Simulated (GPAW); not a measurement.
# Cd2SeS (P3m1) in GPAW: reference runs

Aim: a first look at Cd2SeS with PBE, on the cell as given and on a disturbed one.

Everything below comes from runs of GPAW 26.7.0. Logs are shortened: lines on timing, memory, paths and dates and some standing lists are left out, and cuts for length are marked. The log counts tension as positive stress, the text compression.

**1. The structure**

Symmetry: P3m1, No. 156, trigonal system. The conventional cell has a = 4.298 Å, b = 4.298 Å, c = 7.008 Å, α = 90.00°, β = 90.00°, γ = 120.00°. Cd (site symmetry 3m) has 3 S at 2.60 Å and 1 Se at 2.69 Å as nearest neighbours. Around Cd (site symmetry 3m) lie 1 S at 2.58 Å and 3 Se at 2.66 Å. Around Se (site symmetry 3m) lie 4 Cd at 2.66 to 2.69 Å. S (site symmetry 3m) has 4 Cd at 2.58 to 2.60 Å as nearest neighbours.

The cell comes from a database or a generator and needn't be the stable form of this composition.

**2. Single point, PBE**

Contents of run.py:

```python
from ase import Atoms
from ase.dft.bandgap import bandgap
from ase.io import write
from ase.units import Bohr, GPa
from gpaw import GPAW, PW
from gpaw.elf import elf_from_dft_calculation

atoms = Atoms(['Cd', 'Cd', 'Se', 'S'],
              cell=[[4.2976524075, 0.0, 0.0],
                    [-2.1488262038, 3.7218761616, 0.0],
                    [0.0, 0.0, 7.0078730001]],
              scaled_positions=[[0.3333333333, 0.6666666667, 0.009644],
                                [0.0, 0.0, 0.490227],
                                [0.3333333333, 0.6666666667, 0.625746],
                                [0.0, 0.0, 0.122382]],
              pbc=True)

calc = GPAW(mode=PW(600),
            xc='PBE',
            kpts={'size': (7, 7, 4), 'gamma': True},
            occupations={'name': 'fermi-dirac', 'width': 0.05},
            nbands=31,
            convergence={'density': 1e-05, 'energy': 1e-05},
            maxiter=150,
            txt='gpaw.txt')
atoms.calc = calc
energy = atoms.get_potential_energy()
forces = atoms.get_forces()
stress = atoms.get_stress()
calc.write('gs.gpw')
write('result.traj', atoms)
print(f'Energy: {energy:.6f} eV')
print('Forces (eV/A):')
print(forces.round(4))
print('Stress (GPa):', (stress / GPa).round(3))
print('Fermi level:', round(calc.get_fermi_level(), 4), 'eV')
print(f'Gap: {bandgap(calc)[0]:.4f} eV, direct: {bandgap(calc, direct=True)[0]:.4f} eV')

# fields on the real-space grid
write('density.cube', atoms, data=calc.get_pseudo_density() * Bohr**3)
write('potential.cube', atoms, data=calc.get_electrostatic_potential())
write('elf.cube', atoms, data=elf_from_dft_calculation(calc).data)
```

Potentials or basis: GPAW PAW data sets (gpaw-data 1.2.1), pw.

Launch:

```sh
OMP_NUM_THREADS=1 python run.py
```

gpaw.txt:

```text
__  _  _
 | _ |_)|_||  |
 |__||  | ||/\| - 26.7.0

Input parameters:
  mode=PW(ecut=600.0),
  convergence={'density': 1e-05, 'energy': 1e-05},
  kpts=MonkhorstPack(size=(7, 7, 4), gamma=True),
  maxiter=150,
  nbands=31,
  occupations=Occupations(name='fermi-dirac', width=0.05),
  xc=XC(name='PBE')

Diagonalizing LCAO Hamiltonian
Converting LCAO to pw mode

         Se

       Cd

       S Cd

Atoms  # Å, Bohr magnetons
|   | symbol |         x |        y |        z |    initial magnetic moments |
|---|--------|-----------|----------|----------|-----------------------------|
| 0 |     Cd | -0.000000 | 2.481251 | 0.067584 | ( 0.0000,  0.0000,  0.0000) |
| 1 |     Cd |  0.000000 | 0.000000 | 3.435449 | ( 0.0000,  0.0000,  0.0000) |
| 2 |     Se | -0.000000 | 2.481251 | 4.385148 | ( 0.0000,  0.0000,  0.0000) |
| 3 |      S |  0.000000 | 0.000000 | 0.857638 | ( 0.0000,  0.0000,  0.0000) |

Unit cell  # Å
| periodic |         x |        y |        z |  lengths |     angles |
|----------|-----------|----------|----------|----------|------------|
|      yes |  4.297652 | 0.000000 | 0.000000 | 4.297652 |  90.000000 |
|      yes | -2.148826 | 3.721876 | 0.000000 | 4.297652 |  90.000000 |
|      yes |  0.000000 | 0.000000 | 7.007873 | 7.007873 | 120.000000 |

Number of symmetries: 6
Symmetry operations  # r_c * U_cc + t_c -> r_c
|   | kind |            matrix            |
|---|------|------------------------------|
| 0 |  σ   |  1, 1, 0,  0,-1, 0,  0, 0, 1 |
| 1 |  E   |  1, 0, 0,  0, 1, 0,  0, 0, 1 |
| 2 |  C3  |  0, 1, 0, -1,-1, 0,  0, 0, 1 |
| 3 |  σ   |  0,-1, 0, -1, 0, 0,  0, 0, 1 |
| 4 |  σ   | -1, 0, 0,  1, 1, 0,  0, 0, 1 |
| 5 |  C3  | -1,-1, 0,  1, 0, 0,  0, 0, 1 |

BZ-sampling:
  Number of BZ points: 196
  Number of IBZ points: 28

  Monkhorst-Pack size: [7, 7, 4]
  Monkhorst-Pack shift: [0.0, 0.0, 0.125]

K-points  # in reciprocal-cell coordinates
|     |                                coordinates |     weight |
|-----|--------------------------------------------|------------|
|   0 | (  0.00000000,   0.00000000,   0.00000000) | 0.00510204 |
|   1 | (  0.00000000,   0.00000000,   0.25000000) | 0.01020408 |
|   2 | (  0.00000000,   0.00000000,   0.50000000) | 0.00510204 |
|   3 | (  0.14285714,   0.00000000,  -0.25000000) | 0.03061224 |
|   4 | (  0.14285714,   0.00000000,   0.00000000) | 0.03061224 |
|   5 | (  0.14285714,   0.00000000,   0.25000000) | 0.03061224 |
|   6 | (  0.14285714,   0.00000000,   0.50000000) | 0.03061224 |
|   7 | (  0.28571429,  -0.14285714,   0.00000000) | 0.03061224 |
|   8 | (  0.28571429,  -0.14285714,   0.25000000) | 0.06122449 |
|   9 | (  0.28571429,  -0.14285714,   0.50000000) | 0.03061224 |
| ... |                                            |            |
|  27 | (  0.42857143,   0.42857143,   0.50000000) | 0.03061224 |

Plane wave coefficients: 3789
Cutoff: 600.0 eV

Spin-components: 1 (collinear spins)
Bands:           31
Projectors:      22
Spin-degeneracy: 2
Datatype:        complex128

Parallelization:
  kpt:    1
  domain: 1
  band:   1

Density:
  Valence electrons: 36.0
  Components: 1
  Grid points: [25 25 40]
  Charge: 0.0  # |e|

Potential:
  Grid points: [25 25 40]

species:
  Cd:
    name:    Cadmium
    Z:       48.0
    valence: 12
    core:    36
    charge:  0.0  # [|e|]
    compensation charges:
      type: gauss
      rc: 0.38  # [Å]
      lmax: 2
    cutoffs:
      filter: 2.12  # [Å]
      core: 2.62  # [Å]
    projectors
    | kind |    occ | energy [eV] | rcut [Å] |
    |------|--------|-------------|----------|
    |   5s |  2.000 |      -5.655 |    1.191 |
    |   5p |  0.000 |      -1.186 |    1.228 |
    |   4d | 10.000 |     -11.739 |    1.164 |
    |    s |        |      21.556 |    1.191 |
    |    p |        |      26.026 |    1.228 |
    |    d |        |      15.473 |    1.164 |

    Using partial waves for Cd as LCAO basis

  Se:
    name:    Selenium
    Z:       34.0
    valence: 6
    core:    28
    charge:  0.0  # [|e|]
    compensation charges:
      type: gauss
      rc: 0.27  # [Å]
      lmax: 2
    cutoffs:
      filter: 1.77  # [Å]
      core: 2.67  # [Å]
    projectors
    | kind |    occ | energy [eV] | rcut [Å] |
    |------|--------|-------------|----------|
    |   4s |  2.000 |     -17.277 |    0.847 |
    |   4p |  4.000 |      -6.512 |    1.005 |
    |    s |        |       9.935 |    0.847 |
    |    p |        |      20.699 |    1.005 |
    |    d |        |       0.000 |    0.847 |

    Using partial waves for Se as LCAO basis

  S:
    name:    Sulfur
    Z:       16.0
    valence: 6
    core:    10
    charge:  0.0  # [|e|]
    compensation charges:
      type: gauss
      rc: 0.24  # [Å]
      lmax: 2
    cutoffs:
      filter: 1.77  # [Å]
      core: 1.66  # [Å]
    projectors
    | kind |    occ | energy [eV] | rcut [Å] |
    |------|--------|-------------|----------|
    |   3s |  2.000 |     -17.254 |    0.974 |
    |   3p |  4.000 |      -7.008 |    0.979 |
    |    s |        |       9.957 |    0.974 |
    |    p |        |      20.203 |    0.979 |
    |    d |        |       0.000 |    0.900 |

    Using partial waves for S as LCAO basis

Reference energy: -381307.388701  # eV

eigensolver:
  PPCG
  Converge bands: occupied
  niter=2

density mixing:
  MSR1-Mixer
  Pratt-step length: 0.05
  Maximum mixing coefficient: 0.75
  Old densities: 10
  SVD Regularization: 0.005
  Good broyden scale: 1.0
  Trust region scale: 1.0
  Backstep threshold: 4.0
  History deletion threshold: 6.0
  Fourier metric: weight=20.0, sigma=0.015

occupation numbers:
  Fermi-Dirac:
    width: 0.0500  # eV

poisson solver:
  ecut: 4800.0  # eV

xc functional:
  name: PBE with 2 nearest neighbor stencil

convergence criteria:
[... 6 lines left out ...]
|iter     | |      energy | eigst |  dens |
|---------|-|-------------|-------|-------|
|iter:   1| |  -12.896232 | -0.54 |       |
|iter:   2| |  -12.695545 | -2.31 | -1.14 |
|iter:   3| |  -12.009743 | -1.43 | -1.18 |
|iter:   4| |  -12.007562 | -3.29 | -1.75 |
|iter:   5| |  -12.006993 | -3.71 | -2.19 |
|iter:   6| |  -12.007015 | -5.11 | -2.96 |
|iter:   7| |  -12.007021c| -6.30 | -3.40 |
|iter:   8| |  -12.007024c| -6.97 | -3.71 |
|iter:   9| |  -12.007024c| -7.82c| -4.69 |
|iter:  10| |  -12.007024c| -8.28c| -5.00 |
|iter:  11| |  -12.007024c| -8.84c| -5.43c|

Converged in 11 steps
Energy contributions relative to reference atoms: (reference = -381307.388701)

Energy contributions:
  Kinetic:          32.329133
  Coulomb:         -29.890615
  Zero:              0.202165
  External:          0.000000
  Xc:              -14.647699
  Entropy:          -0.000018
  Spinorbit:         0.000000
  ----------------------------
  Free energy:     -12.007034
  Extrapolated:    -12.007024

dipole moment: (-16.456554, -22.708057, -24.394810)  # |e|*Ang

Fermi level: 3.487
Eigenvalues  # (at kpt = [0.000, 0.000, 0.000])
| band index |      eig [eV] | occ [0-2] |
|------------|---------------|-----------|
|          0 |        -9.152 |     2.000 |
|        ... |               |           |
|         10 |        -4.170 |     2.000 |
|         11 |        -3.926 |     2.000 |
|         12 |        -1.046 |     2.000 |
|         13 |         2.241 |     2.000 |
|         14 |         2.241 |     2.000 |
|         15 |         2.956 |     2.000 |
[... 8 lines left out ...]
|         24 |        10.232 |     0.000 |
|         25 |        10.496 |     0.000 |
|        ... |               |           |
|         30 |        14.248 |     0.000 |

Gap: 0.673 eV
Transition (v -> c):
  (s=0, k=0, n=17, [0.00, 0.00, 0.00]) -> (s=0, k=0, n=18, [0.00, 0.00, 0.00])
No difference between direct/indirect transitions

Forces  # eV/Ang
|        x |       y |        z |
|----------|---------|----------|
|  0.00000 | 0.00000 |  0.02853 |  # Cd   0
|  0.00000 | 0.00000 | -0.03799 |  # Cd   1
| -0.00000 | 0.00000 |  0.01699 |  # Se   2
|  0.00000 | 0.00000 | -0.00768 |  # S    3

Stress tensor  # eV/Ang^3
|        x |        y |        z |
|----------|----------|----------|
| 0.003197 | 0.000000 | 0.000000 |
| 0.000000 | 0.003197 | 0.000000 |
| 0.000000 | 0.000000 | 0.003019 |

# Writing to gs.gpw (mode='')
```

Run time: 53 s. Hardware: 1 thread of Arm Neoverse V2, shared host; peak memory 0.24 GiB.

Results:

```
Free energy            : -12.0070 eV
Pressure               : -0.5 GPa
Largest force          : 0.038 eV/Å
Band gap on the k mesh : 0.67 eV, direct
```

Forces on the atoms (eV/Å):
```
Cd   0.000  0.000  0.029
Cd   0.000  0.000 -0.038
Se   0.000  0.000  0.017
S    0.000  0.000 -0.008
```

PBE gaps usually lie below the measured ones, often by a third to a half.

**3. Single point, PBE (atoms moved at random, drawn with an rms of 0.05 Å)**

Contents of run.py:

```python
from ase import Atoms
from ase.dft.bandgap import bandgap
from ase.io import write
from ase.units import GPa
from gpaw import GPAW, PW

atoms = Atoms(['Cd', 'Cd', 'Se', 'S'],
              cell=[[4.2976524075, 0.0, 0.0],
                    [-2.1488262038, 3.7218761616, 0.0],
                    [0.0, 0.0, 7.0078730001]],
              scaled_positions=[[0.325889, 0.665157, 0.01239],
                                [-0.002435, 0.002646, 0.495911],
                                [0.343406, 0.663382, 0.624251],
                                [0.007799, -0.004896, 0.121211]],
              pbc=True)

calc = GPAW(mode=PW(600),
            xc='PBE',
            kpts={'size': (7, 7, 4), 'gamma': True},
            occupations={'name': 'fermi-dirac', 'width': 0.05},
            nbands=31,
            convergence={'density': 1e-05, 'energy': 1e-05},
            maxiter=150,
            txt='gpaw.txt')
atoms.calc = calc
energy = atoms.get_potential_energy()
forces = atoms.get_forces()
stress = atoms.get_stress()
calc.write('gs.gpw')
write('result.traj', atoms)
print(f'Energy: {energy:.6f} eV')
print('Forces (eV/A):')
print(forces.round(4))
print('Stress (GPa):', (stress / GPa).round(3))
print('Fermi level:', round(calc.get_fermi_level(), 4), 'eV')
print(f'Gap: {bandgap(calc)[0]:.4f} eV, direct: {bandgap(calc, direct=True)[0]:.4f} eV')
```

Potentials or basis: GPAW PAW data sets (gpaw-data 1.2.1), pw.

Launch:

```sh
OMP_NUM_THREADS=1 python run.py
```

gpaw.txt:

```text
__  _  _
 | _ |_)|_||  |
 |__||  | ||/\| - 26.7.0

Input parameters:
  mode=PW(ecut=600.0),
  convergence={'density': 1e-05, 'energy': 1e-05},
  kpts=MonkhorstPack(size=(7, 7, 4), gamma=True),
  maxiter=150,
  nbands=31,
  occupations=Occupations(name='fermi-dirac', width=0.05),
  xc=XC(name='PBE')

Diagonalizing LCAO Hamiltonian
Converting LCAO to pw mode

         Se

       Cd

       S Cd

Atoms  # Å, Bohr magnetons
|   | symbol |         x |         y |        z |    initial magnetic moments |
|---|--------|-----------|-----------|----------|-----------------------------|
| 0 |     Cd | -0.028749 |  2.475632 | 0.086828 | ( 0.0000,  0.0000,  0.0000) |
| 1 |     Cd | -0.016151 |  0.009848 | 3.475281 | ( 0.0000,  0.0000,  0.0000) |
| 2 |     Se |  0.050347 |  2.469026 | 4.374672 | ( 0.0000,  0.0000,  0.0000) |
| 3 |      S |  0.044038 | -0.018222 | 0.849431 | ( 0.0000,  0.0000,  0.0000) |

Unit cell  # Å
| periodic |         x |        y |        z |  lengths |     angles |
|----------|-----------|----------|----------|----------|------------|
|      yes |  4.297652 | 0.000000 | 0.000000 | 4.297652 |  90.000000 |
|      yes | -2.148826 | 3.721876 | 0.000000 | 4.297652 |  90.000000 |
|      yes |  0.000000 | 0.000000 | 7.007873 | 7.007873 | 120.000000 |

Number of symmetries: 1
Symmetry operations  # r_c * U_cc + t_c -> r_c
|   | kind |            matrix            |
|---|------|------------------------------|
| 0 |  E   |  1, 0, 0,  0, 1, 0,  0, 0, 1 |

BZ-sampling:
  Number of BZ points: 196
  Number of IBZ points: 99

  Monkhorst-Pack size: [7, 7, 4]
  Monkhorst-Pack shift: [0.0, 0.0, 0.125]

K-points  # in reciprocal-cell coordinates
|     |                                coordinates |     weight |
|-----|--------------------------------------------|------------|
|   0 | (  0.00000000,   0.00000000,   0.00000000) | 0.00510204 |
|   1 | (  0.00000000,   0.00000000,   0.25000000) | 0.01020408 |
|   2 | (  0.00000000,   0.00000000,   0.50000000) | 0.00510204 |
|   3 | (  0.00000000,   0.14285714,  -0.25000000) | 0.01020408 |
|   4 | (  0.00000000,   0.14285714,   0.00000000) | 0.01020408 |
|   5 | (  0.00000000,   0.14285714,   0.25000000) | 0.01020408 |
|   6 | (  0.00000000,   0.14285714,   0.50000000) | 0.01020408 |
|   7 | (  0.00000000,   0.28571429,  -0.25000000) | 0.01020408 |
|   8 | (  0.00000000,   0.28571429,   0.00000000) | 0.01020408 |
|   9 | (  0.00000000,   0.28571429,   0.25000000) | 0.01020408 |
| ... |                                            |            |
|  98 | (  0.42857143,   0.42857143,   0.50000000) | 0.01020408 |

Plane wave coefficients: 3789
Cutoff: 600.0 eV

Spin-components: 1 (collinear spins)
Bands:           31
Projectors:      22
Spin-degeneracy: 2
Datatype:        complex128

Parallelization:
[... 71 lines left out ...]
      rc: 0.24  # [Å]
      lmax: 2
    cutoffs:
      filter: 1.77  # [Å]
      core: 1.66  # [Å]
    projectors
    | kind |    occ | energy [eV] | rcut [Å] |
    |------|--------|-------------|----------|
    |   3s |  2.000 |     -17.254 |    0.974 |
    |   3p |  4.000 |      -7.008 |    0.979 |
    |    s |        |       9.957 |    0.974 |
    |    p |        |      20.203 |    0.979 |
    |    d |        |       0.000 |    0.900 |

    Using partial waves for S as LCAO basis

Reference energy: -381307.388701  # eV

eigensolver:
  PPCG
  Converge bands: occupied
  niter=2

density mixing:
  MSR1-Mixer
  Pratt-step length: 0.05
  Maximum mixing coefficient: 0.75
  Old densities: 10
  SVD Regularization: 0.005
  Good broyden scale: 1.0
  Trust region scale: 1.0
  Backstep threshold: 4.0
  History deletion threshold: 6.0
  Fourier metric: weight=20.0, sigma=0.015

occupation numbers:
  Fermi-Dirac:
    width: 0.0500  # eV

poisson solver:
  ecut: 4800.0  # eV

xc functional:
  name: PBE with 2 nearest neighbor stencil

convergence criteria:
[... 6 lines left out ...]
|iter     | |      energy | eigst |  dens |
|---------|-|-------------|-------|-------|
|iter:   1| |  -12.871384 | -0.53 |       |
|iter:   2| |  -12.669272 | -2.30 | -1.14 |
|iter:   3| |  -11.979336 | -1.43 | -1.18 |
|iter:   4| |  -11.977070 | -3.28 | -1.75 |
|iter:   5| |  -11.976489 | -3.70 | -2.19 |
|iter:   6| |  -11.976506 | -5.10 | -2.95 |
|iter:   7| |  -11.976513c| -6.25 | -3.39 |
|iter:   8| |  -11.976516c| -6.90 | -3.71 |
|iter:   9| |  -11.976516c| -7.95c| -4.50 |
|iter:  10| |  -11.976516c| -8.14c| -4.98 |
|iter:  11| |  -11.976516c| -8.60c| -5.39c|

Converged in 11 steps
Energy contributions relative to reference atoms: (reference = -381307.388701)

Energy contributions:
  Kinetic:          32.736403
  Coulomb:         -30.224833
  Zero:              0.201967
  External:          0.000000
  Xc:              -14.690046
  Entropy:          -0.000014
  Spinorbit:         0.000000
  ----------------------------
  Free energy:     -11.976523
  Extrapolated:    -11.976516

dipole moment: (-1.501704, 0.965559, -23.996183)  # |e|*Ang

Fermi level: 3.491
Eigenvalues  # (at kpt = [0.000, 0.000, 0.000])
| band index |      eig [eV] | occ [0-2] |
|------------|---------------|-----------|
|          0 |        -9.174 |     2.000 |
|        ... |               |           |
|         10 |        -4.183 |     2.000 |
|         11 |        -3.924 |     2.000 |
|         12 |        -0.964 |     2.000 |
|         13 |         2.228 |     2.000 |
|         14 |         2.309 |     2.000 |
|         15 |         2.973 |     2.000 |
[... 8 lines left out ...]
|         24 |        10.224 |     0.000 |
|         25 |        10.488 |     0.000 |
|        ... |               |           |
|         30 |        14.251 |     0.000 |

Gap: 0.678 eV
Transition (v -> c):
  (s=0, k=0, n=17, [0.00, 0.00, 0.00]) -> (s=0, k=0, n=18, [0.00, 0.00, 0.00])
No difference between direct/indirect transitions

Forces  # eV/Ang
|        x |        y |        z |
|----------|----------|----------|
|  0.29628 | -0.08176 | -0.06059 |  # Cd   0
|  0.31823 | -0.08363 | -0.27986 |  # Cd   1
| -0.31658 |  0.07607 |  0.18510 |  # Se   2
| -0.29808 |  0.08936 |  0.15547 |  # S    3

Stress tensor  # eV/Ang^3
|         x |         y |         z |
|-----------|-----------|-----------|
|  0.000388 | -0.000867 |  0.003649 |
| -0.000867 | -0.000096 | -0.000964 |
|  0.003649 | -0.000964 |  0.006271 |

# Writing to gs.gpw (mode='')
```

Run time: 2.9 min. Hardware: 1 thread of Arm Neoverse V2, shared host; peak memory 0.45 GiB.

What came out:

- Free energy: -11.9765 eV
- Pressure: -0.4 GPa
- Largest force: 0.432 eV/Å
- Band gap on the k mesh: 0.68 eV, direct

Forces on the atoms (eV/Å):
```
Cd   0.296 -0.082 -0.061
Cd   0.318 -0.084 -0.280
Se  -0.317  0.076  0.185
S   -0.298  0.089  0.155
```

Stress tensor (GPa, compression positive):
```
-0.06  0.14 -0.58
 0.14  0.02  0.15
-0.58  0.15 -1.00
```

(Continued in part 2 of 2.)
